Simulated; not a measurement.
## How MgO converges under different mixers and occupations

System: MgO, a measured crystal structure (space group Fm-3m); the cell holds 2 atoms. Source: COD entry 4111968; the sample's temperature and pressure aren't taken into account, and it need not be the stable phase.

```
CELL_PARAMETERS angstrom
0.00000 2.11350 2.11350
2.11350 0.00000 2.11350
2.11350 2.11350 0.00000
ATOMIC_POSITIONS crystal
Mg 0.00000 0.00000 0.00000
O 0.50000 0.50000 0.50000
```

Site labels below count the atoms in this order, from 1.

Computed with DFT, r2SCAN, PAW, plane waves, scalar-relativistic (development build ahead of 0.2.0).

```
Plane-wave cutoff : 500 eV
k-point mesh      : 9×9×9 (Γ-centred)
Occupations       : Gaussian smearing, 0.1 eV
Spin              : off
```

The starting density is a sum of atomic densities corrected by a trained network, so it is already close to self-consistency.

Gaps of semilocal functionals run low against measured ones.

Command:
```sh
dft run input.yaml --threads 2 --pin off --max-ram 5120MiB --backend cpu --events-out ev --progress --plain --runs-dir out
```

Machine: 2 threads of Arm Neoverse V2, on a shared host.

One run per row. The search for lower states is off throughout, and rows that name a mixer don't switch to direct minimisation unless they say so. “A, then B” is a new run with the settings A changed by B. Counts include iterations that the program adds to test a close or to solve more bands, and some failed runs stop two short of their limit.

```tsv
settings	iteration limit	outcome	wall time (s)	result against the default run
default SCF settings	default	converged in 6 iterations	0.94	reference
Gaussian smearing, width 0.15 eV	80	converged in 6 iterations	0.93	free energy unchanged, zero-width estimate unchanged
Broyden, β 1.0, history 8, no preconditioner	80	converged in 6 iterations	0.99	the same free energy
Anderson, β 0.8, backtracking line search	80	converged in 6 iterations	0.98	the same free energy
Anderson, β 0.5, history 12, no preconditioner	80	converged in 6 iterations	0.91	the same free energy
Anderson, β 1.0, history 4, no preconditioner	80	converged in 6 iterations	0.96	the same free energy
linear mixing, β 0.4, Kerker	80	converged in 20 iterations	1.5	the same free energy
Broyden, β 0.7, history 8, no preconditioner	80	converged in 6 iterations	0.96	the same free energy
fixed occupations	80	converged in 6 iterations	0.92	free energy unchanged, zero-width estimate unchanged
one k-point (Gamma), no switch to direct minimisation	80	converged in 6 iterations	0.53	free energy shifted by +5419 meV/atom, pressure 70.4 GPa against -2.6
linear mixing, β 0.7, Kerker	80	converged in 11 iterations	1.1	the same free energy
```

With the default settings (MSR1 mixing, preconditioner none) the run converges, with a gap of 5.52 eV on the k-mesh. At the default threshold and band count the same state takes 6 iterations at best (“default SCF settings”) and 20 at worst (“linear mixing, β 0.4, Kerker”). All runs converged.
